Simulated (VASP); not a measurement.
# Cs2O (R-3m) in VASP: notebook

One crystal, Cs2O, is run at these levels: PBE; tasks: single point.

All numbers are computed with VASP 6.6.1; they aren't measurements. Logs are shortened: lines on timing, memory, paths and dates and some standing lists are left out, and cuts for length are marked.

### Step 1. The crystal as given

It takes space group R-3m (No. 166, trigonal). The conventional cell has a = 4.256 Å, b = 4.256 Å, c = 18.990 Å, α = 90.00°, β = 90.00°, γ = 120.00°. Around Cs (site symmetry 3m) lie 3 O at 2.86 Å. Around O (site symmetry -3m) lie 6 Cs at 2.86 Å.

### Step 2. Single point, PBE

Contents of INCAR:

```
SYSTEM = Cs2O
  PREC = Accurate
  ENCUT = 500
  EDIFF = 1E-7
  ISMEAR = 0
  SIGMA = 0.02
  LREAL = .FALSE.
  LASPH = .TRUE.
  NELM = 100
  ALGO = Normal
  ISIF = 2
  LWAVE = .FALSE.
  LCHARG = .TRUE.
  GGA = PE
  LELF = .TRUE.
  LVHAR = .TRUE.
  NBANDS = 19
```

Contents of KPOINTS:

```
regular mesh
0
G
  4 4 4
  0 0 0
```

Contents of POSCAR:

```
Cs2O
1.0
    2.1280000000      1.2286013728      6.3300000000
   -2.1280000000      1.2286013728      6.3300000000
    0.0000000000     -2.4572027457      6.3300000000
Cs O
2 1
Direct
    0.7440000000      0.7440000000      0.7440000000
    0.2560000000      0.2560000000      0.2560000000
    0.0000000000      0.0000000000      0.0000000000
```

Potentials or basis: VASP PAW PBE potentials, release 64 (Cs_sv_GW, O_GW).

On the command line:

```console
$ cat potpaw_PBE.64/Cs_sv_GW/POTCAR potpaw_PBE.64/O_GW/POTCAR > POTCAR
$ mpirun -np 1 vasp_std > vasp.out
```

OUTCAR:

```text
SYSTEM = Cs2O
   PREC = Accurate
   ENCUT = 500
   EDIFF = 1E-7
   ISMEAR = 0
   LREAL = .FALSE.
   LASPH = .TRUE.
   NELM = 100
   ISIF = 2
   GGA = PE

 ion  position               nearest neighbor table
   1  0.744  0.744  0.744-
   2  0.256  0.256  0.256-
   3  0.000  0.000  0.000-

  LATTYP: Found a trigonal (rhomboedric) cell.
 ALAT       =     6.7901947935
 COS(alpha) =     0.8035695659

  Lattice vectors:

 A1 = (   2.1280000000,   1.2286013728,   6.3300000000)
 A2 = (  -2.1280000000,   1.2286013728,   6.3300000000)
 A3 = (   0.0000000000,  -2.4572027457,   6.3300000000)

Analysis of symmetry for initial positions (statically):
=====================================================================
 Subroutine PRICEL returns:
 Original cell was already a primitive cell.

 Routine SETGRP: Setting up the symmetry group for a
 trigonal (rhombohedral) supercell.

 Subroutine GETGRP returns: Found 12 space group operations
 (whereof 12 operations were pure point group operations)
 out of a pool of 12 trial point group operations.

The static configuration has the point symmetry D_3d.

Analysis of symmetry for dynamics (positions and initial velocities):
=====================================================================
 Subroutine PRICEL returns:
 Original cell was already a primitive cell.

 Routine SETGRP: Setting up the symmetry group for a
 trigonal (rhombohedral) supercell.

 Subroutine GETGRP returns: Found 12 space group operations
 (whereof 12 operations were pure point group operations)
 out of a pool of 12 trial point group operations.

The dynamic configuration has the point symmetry D_3d.

 Subroutine INISYM returns: Found 12 space group operations
 (whereof 12 operations are pure point group operations),
 and found     1 'primitive' translations

----------------------------------------------------------------------------------------

                                     Primitive cell

  volume of cell :      99.2973

  direct lattice vectors                    reciprocal lattice vectors
     2.128000000  1.228601373  6.330000000     0.234962406  0.135655608  0.052659294
    -2.128000000  1.228601373  6.330000000    -0.234962406  0.135655608  0.052659294
     0.000000000 -2.457202746  6.330000000     0.000000000 -0.271311217  0.052659294

  length of vectors
     6.790194793  6.790194793  6.790194793     0.276374343  0.276374343  0.276374343

  position of ions in fractional coordinates (direct lattice)
     0.744000000  0.744000000  0.744000000
     0.256000000  0.256000000  0.256000000
     0.000000000  0.000000000  0.000000000

  ion indices of the primitive-cell ions
   primitive index   ion index
                 1           1
                 2           2
                 3           3

----------------------------------------------------------------------------------------

 KPOINTS: regular mesh

Automatic generation of k-mesh.
 Grid dimensions read from file:
 generate k-points for:    4    4    4

 Generating k-lattice:

  Cartesian coordinates                     Fractional coordinates (reciprocal lattice)
     0.058740602  0.033913902  0.013164824     0.250000000 -0.000000000 -0.000000000
    -0.058740602  0.033913902  0.013164824    -0.000000000  0.250000000 -0.000000000
     0.000000000 -0.067827804  0.013164824     0.000000000  0.000000000  0.250000000

  Length of vectors
     0.069093586  0.069093586  0.069093586

  Shift w.r.t. Gamma in fractional coordinates (k-lattice)
     0.000000000  0.000000000  0.000000000

 Subroutine IBZKPT returns following result:
 ===========================================

 Found     13 irreducible k-points:

 Following reciprocal coordinates:
            Coordinates               Weight
  0.000000  0.000000  0.000000      1.000000
  0.250000  0.000000  0.000000      6.000000
  0.500000  0.000000  0.000000      3.000000
  0.250000  0.250000  0.000000      6.000000
  0.500000  0.250000  0.000000     12.000000
 -0.250000  0.250000  0.000000      6.000000
  0.500000  0.500000  0.000000      3.000000
  0.250000  0.250000  0.250000      2.000000
  0.500000  0.250000  0.250000      6.000000
 -0.250000  0.250000  0.250000      6.000000
  0.500000  0.500000  0.250000      6.000000
 -0.250000  0.500000  0.250000      6.000000
  0.500000  0.500000  0.500000      1.000000
   k-points           NKPTS =     13   k-points in BZ     NKDIM =     13   number of bands    NBANDS=     19
   number of dos      NEDOS =    301   number of ions     NIONS =      3
   total plane-waves  NPLWV = 125000
   dimension x,y,z NGX =    50 NGY =   50 NGZ =   50
   dimension x,y,z NGXF=   100 NGYF=  100 NGZF=  100
   ions per type =               2   1
   NGX,Y,Z   is equivalent  to a cutoff of  12.24, 12.24, 12.24 a.u.
   NGXF,Y,Z  is equivalent  to a cutoff of  24.48, 24.48, 24.48 a.u.
 SYSTEM =  Cs2O
   PREC   = accura    normal or accurate (medium, high low for compatibility)
   ISTART =      0    job   : 0-new  1-cont  2-samecut
   ICHARG =      2    charge: 1-file 2-atom 10-const
   ISPIN  =      1    spin polarized calculation?
   LNONCOLLINEAR =      F non collinear calculations
   LSORBIT =      F    spin-orbit coupling
   LASPH  =      T    aspherical Exc in radial PAW
   ENCUT  =  500.0 eV  36.75 Ry    6.06 a.u.  12.38 12.38 12.38*2*pi/ulx,y,z
   NELM   =    100;   NELMIN=  2; NELMDL= -5     # of ELM steps
   EDIFF  = 0.1E-06   stopping-criterion for ELM
   LREAL  =      F    real-space projection
   EDIFFG = 0.1E-05   stopping-criterion for IOM
   NSW    =      0    number of steps for IOM
   IBRION =     -1    ionic relax: 0-MD 1-quasi-New 2-CG
   NFREE  =      0    steps in history (QN), initial steepest desc. (CG)
   ISIF   =      2    stress and relaxation
   ISYM   =      2    0-nonsym 1-usesym 2-fastsym
   POTIM  = 0.5000    time-step for ionic-motion
   TEBEG  =    0.0;   TEEND  =   0.0 temperature during run
   PSTRESS=    0.0 pullay stress
   NELECT =      24.0000    total number of electrons
   NUPDOWN=      -1.0000    fix difference up-down
   EMIN   =  10.00;   EMAX   =-10.00  energy-range for DOS
   EFERMI =   0.00;   METHOD = LEGACY
   ISMEAR =     0;   SIGMA  =   0.02  broadening in eV -4-tet -1-fermi 0-gaus
   EFERMI_NEDOS =   21; number of points for ismear=-14 and -15
   IALGO  =     38    algorithm
   IMIX   =      4    mixing-type and parameters
     AMIX     =   0.40;   BMIX     =  1.00
     AMIX_MAG =   1.60;   BMIX_MAG =  1.00
  volume/ion in A,a.u.               =      33.10       223.36
  Fermi-wavevector in a.u.,A,eV,Ry     =   1.019763  1.927073 14.148933  1.039917
  Thomas-Fermi vector in A             =   2.153295
   LORBIT       =      0    0 simple, 1 ext, 2 COOP (PROOUT), +10 PAW based schemes
   GGA     = PE    functional components
   LHFCALC =     F    Hartree Fock is set to
   AEXX    =    0.0000 exact exchange contribution
   IVDW    =     0    specifies the selected vdW correction
   LEPSILON=     F    determine dielectric tensor
   LRPA    =     F    only Hartree local field effects (RPA)
 non-spin polarized calculation
 Gauss-broadening in eV      SIGMA  =   0.02
  energy-cutoff  :      500.00
  volume of cell :       99.30
 maximum number of plane-waves:      2555
 NGX is ok and might be reduce to    50
   NGX = 25   NGY = 25   NGZ = 25

 number of electron      24.0000001 magnetization

 Free energy of the ion-electron system (eV)
  ---------------------------------------------------
  ext. energy  EPLUGINS =         0.00000000
  ---------------------------------------------------
  free energy    TOTEN  =       -12.95427726 eV

  energy without entropy =      -12.95427726  energy(sigma->0) =      -12.95427726

 E-fermi :   3.3727     XC(G=0):  -8.2521

 val. band max:        3.2357011519   @ k =   0.5000   0.0000   0.0000
 cond. band min:       4.3688576634   @ k =   0.0000   0.0000   0.0000
 fundamental gap:      1.1331565116
 Fermi energy:         3.3727493624

 k-point     1 :       0.0000    0.0000    0.0000
  band No.  band energies     occupation
      1     -18.4448      2.00000
      2     -18.0901      2.00000
      3     -11.4504      2.00000
      4      -5.7905      2.00000
      5      -4.7753      2.00000
      6      -4.7753      2.00000
[... 11 lines left out ...]
     18       9.1646      0.00000
     19       9.1646      0.00000

 k-point     2 :       0.2500    0.0000    0.0000
  band No.  band energies     occupation
      1     -18.3334      2.00000
      2     -18.0830      2.00000
      3     -11.5210      2.00000
      4      -5.7279      2.00000
      5      -5.2641      2.00000
      6      -4.9111      2.00000
[... 11 lines left out ...]
     18       9.6462      0.00000
     19      10.1704      0.00000

 k-point     3 :       0.5000    0.0000    0.0000
  band No.  band energies     occupation
      1     -18.1627      2.00000
      2     -18.1310      2.00000
      3     -11.6070      2.00000
      4      -5.7011      2.00000
      5      -5.2636      2.00000
      6      -5.1823      2.00000
[... 11 lines left out ...]
     18       9.6554      0.00000
     19       9.7235      0.00000

 k-point     4 :       0.2500    0.2500    0.0000
  band No.  band energies     occupation
      1     -18.3264      2.00000
      2     -18.0904      2.00000
      3     -11.5210      2.00000
      4      -5.8374      2.00000
      5      -5.0322      2.00000
      6      -5.0220      2.00000
[... 165 lines left out ...]
     18       9.4921      0.00000
     19       9.6184      0.00000

 k-point    12 :      -0.2500    0.5000    0.2500
  band No.  band energies     occupation
      1     -18.1674      2.00000
      2     -18.1255      2.00000
      3     -11.6095      2.00000
      4      -5.8885      2.00000
      5      -5.5773      2.00000
      6      -5.0215      2.00000
[... 11 lines left out ...]
     18       9.3100      0.00000
     19      10.5158      0.00000

 k-point    13 :       0.5000    0.5000    0.5000
  band No.  band energies     occupation
      1     -18.3468      2.00000
      2     -18.1984      2.00000
      3     -11.4350      2.00000
      4      -5.2167      2.00000
      5      -5.0693      2.00000
      6      -4.6762      2.00000
[... 11 lines left out ...]
     18       9.2547      0.00000
     19       9.2880      0.00000

------------------------ aborting loop because EDIFF is reached ----------------------------------------

  FORCE on cell =-STRESS in cart. coord.  units (eV):
  Direction    XX          YY          ZZ          XY          YZ          ZX
  --------------------------------------------------------------------------------------
  -------------------------------------------------------------------------------------
  Total        0.4404724      0.4404724      0.7987534     -0.0000000     -0.0000000      0.0000000
  in kB        7.1070878      7.1070878     12.8880062     -0.0000000     -0.0000000      0.0000000
  external PRESSURE =       9.0340606 kB  Pullay stress =       0.0000000 kB

 VOLUME and BASIS-vectors are now :
 -----------------------------------------------------------------------------
  energy-cutoff  :      500.00
  volume of cell :       99.30
      direct lattice vectors                 reciprocal lattice vectors
     2.128000000  1.228601373  6.330000000     0.234962406  0.135655608  0.052659294
    -2.128000000  1.228601373  6.330000000    -0.234962406  0.135655608  0.052659294
     0.000000000 -2.457202746  6.330000000     0.000000000 -0.271311217  0.052659294

 POSITION                                       TOTAL-FORCE (eV/Angst)
 -----------------------------------------------------------------------------------
      0.00000     -0.00000     14.12856         0.000000     -0.000000      0.026030
      0.00000     -0.00000      4.86144         0.000000      0.000000     -0.026030
      0.00000      0.00000      0.00000         0.000000      0.000000     -0.000000
 -----------------------------------------------------------------------------------
    total drift:                                0.000000      0.000000     -0.000000

  FREE ENERGIE OF THE ION-ELECTRON SYSTEM (eV)
  ---------------------------------------------------
  free  energy   TOTEN  =       -12.9542772560 eV

  energy  without entropy=      -12.9542772560  energy(sigma->0) =      -12.95427726
```

Wall time 2.8 min (1 thread of AMD EPYC 7R43 (Zen 3), shared host); peak memory 0.3 GiB.

What came out:

```yaml
Free_energy: -12.9543 eV
Pressure: 0.9 GPa
Largest_force: 0.026 eV/Å
Band_gap_on_the_k_mesh: 1.13 eV, indirect (least direct gap 1.75 eV)
```

Forces on the atoms (eV/Å):
```
Cs   0.000  0.000  0.026
Cs   0.000  0.000 -0.026
O    0.000  0.000  0.000
```

Levels at points of the mesh, in eV from the valence-band top:
```
           k point  band 10  band 11  band 12  band 13  band 14  band 15
(0.00, 0.00, 0.00)    -0.93    -0.62    -0.62     1.13     3.60     4.71
(0.50, 0.00, 0.00)    -0.54    -0.25     0.00     2.97     3.31     4.22
(0.50, 0.50, 0.00)    -0.66    -0.35    -0.07     2.36     2.56     3.27
(0.50, 0.50, 0.50)    -0.96    -0.60    -0.60     2.53     3.09     4.48
```

Caveat: the k mesh is coarse (spacing up to 0.43 Å⁻¹), so the values aren't converged; the cutoff is under 1.25 times the usual one of these potentials, so pressure, stress and relaxed cells hold a basis-set (Pulay) error; spin-orbit coupling is left out, which moves the levels of the heavy elements.

(Continued in part 2 of 2.)
